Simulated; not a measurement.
An input (plane waves, PAW) for EuZn2Sb2 that has something wrong with it:

```yaml
crystal:
  lattice:
    - [4.557423974265, 2.886749529855e-11, 0.0]
    - [-2.278711987158, 3.946844937516, 0.0]
    - [0.0, 0.0, 7.4475626523]
  atoms:
    - { symbol: Eu, position: [0.0, 0.0, 0.0], spin: 2.0 }
    - { symbol: Sb, position: [0.6666666666667, 0.3333333333333, 0.7364469627] }
    - { symbol: Sb, position: [0.3333333333333, 0.6666666666667, 0.2635530373] }
    - { symbol: Zn, position: [0.6666666666667, 0.3333333333333, 0.3598080325] }
    - { symbol: Zn, position: [0.3333333333333, 0.6666666666667, 0.6401919675] }
basis:
  ecutwfc: 420
  ecutrho_ratio: 4
kpoints:
  mp_grid: { grid: [8, 8, 4] }
hamiltonian:
  xc: pbe
scf:
  occupations: { method: gaussian, width: 0.05 }
  max_iter: 100
output:
  forces: true
  stress: true
```

Launched as:
```sh
dft run input.yaml --threads 4 --pin off --max-ram 7168MiB --backend cpu --events-out ev --progress --plain --runs-dir out
```

Problem. What is wrong with it?

Solution. A moment without spin polarisation. Against the sound input: magnetization: {"spin_polarized": true} → null; crystal.atoms[0].spin: 2.0 (the cap on iterations is only a precaution).

What the program printed:

```
Error: inconsistent input (magnetization.spin_polarized): false but per-atom `spin:`, `per_species`, `initial_magnetization`, `magnetic_field`, or `spin_locking` is set
```

The input was refused before any iteration. It ran for 0.02 s on 4 threads of Arm Neoverse V2 (shared host), peak memory 0.03 GiB. The run before the change (PBE, 420 eV, 8×8×4 mesh) gave:

```tsv
run	P (GPa)	gap on the mesh (eV)	cell moment (μB)	largest force component (eV/Å)
sound	0.0	metal	6.96	0.004
```

The chain of runs began from a structure of the Materials Project database, expanded in volume; all values here are this work's own. Such entries can be computed or ordered models and not known phases.

Of that run: Without a U the 4f levels of Eu lie too near the Fermi level, so their share of the states there, and what hangs on it, is overstated. The run wasn't fully tested for a lower electronic state.
